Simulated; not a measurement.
Density of states of CsCl (Fm-3m, a = 6.737 Å, b = 6.737 Å, c = 6.737 Å, α = 90.00°, β = 90.00°, γ = 90.00°), in states per eV and primitive cell, averaged over bins of 0.5 eV. Computed with DFT LDA, scalar-relativistic, plane waves, PAW.

Plane waves to 420 eV, a k mesh through Γ of 6×6×6 on the computed 2-atom cell and Gaussian smearing (0.02 eV); no spin polarisation.

The cell is relaxed at this level. The states (both spins) are summed by tetrahedra on a 9×9×9 mesh at the self-consistent density. Energies are bin centres; the table starts no lower than −8 eV and ends at 6 eV, or lower where the solved bands end.

The gap is 4.73 eV at this level, with the zero inside it.

```tsv
E − E_F (eV)	total	Cl 3p	Cs 5p	Cs 6s	Cl 3s
-7.80	7.95	0.16	7.68	0.05	0.05
-7.30	0.00	0.00	0.00	0.00	0.00
-6.80	0.00	0.00	0.00	0.00	0.00
-6.30	0.00	0.00	0.00	0.00	0.00
-5.80	0.00	0.00	0.00	0.00	0.00
-5.30	0.00	0.00	0.00	0.00	0.00
-4.80	0.00	0.00	0.00	0.00	0.00
-4.30	0.00	0.00	0.00	0.00	0.00
-3.80	0.00	0.00	0.00	0.00	0.00
-3.30	1.66	1.49	0.02	0.12	0.00
-2.80	7.51	7.07	0.22	0.10	0.00
-2.30	2.83	2.62	0.17	0.01	0.00
-1.80	0.00	0.00	0.00	0.00	0.00
-1.30	0.00	0.00	0.00	0.00	0.00
-0.80	0.00	0.00	0.00	0.00	0.00
-0.30	0.00	0.00	0.00	0.00	0.00
0.20	0.00	0.00	0.00	0.00	0.00
0.70	0.00	0.00	0.00	0.00	0.00
1.20	0.00	0.00	0.00	0.00	0.00
1.70	0.00	0.00	0.00	0.00	0.00
2.20	0.00	0.00	0.00	0.00	0.00
2.70	0.23	0.00	0.00	0.05	0.01
3.20	0.87	0.01	0.01	0.15	0.02
3.70	1.54	0.03	0.01	0.28	0.03
4.20	2.39	0.08	0.02	0.69	0.04
4.70	2.41	0.08	0.03	0.93	0.04
```

The columns after the total are the main Löwdin projections on the occupied valence shells of the potentials; 1 other is left out. The rest of the total lies in those, in shells that are empty in the free atom, which aren't projected, and between the atoms.

Spin-orbit coupling is left out, which matters for the bands of heavy elements.

This rock-salt form isn't the usual stable structure of the compound.

Cost: 1 run of about 0.19 core-minutes, on Arm Neoverse V1 (shared hosts).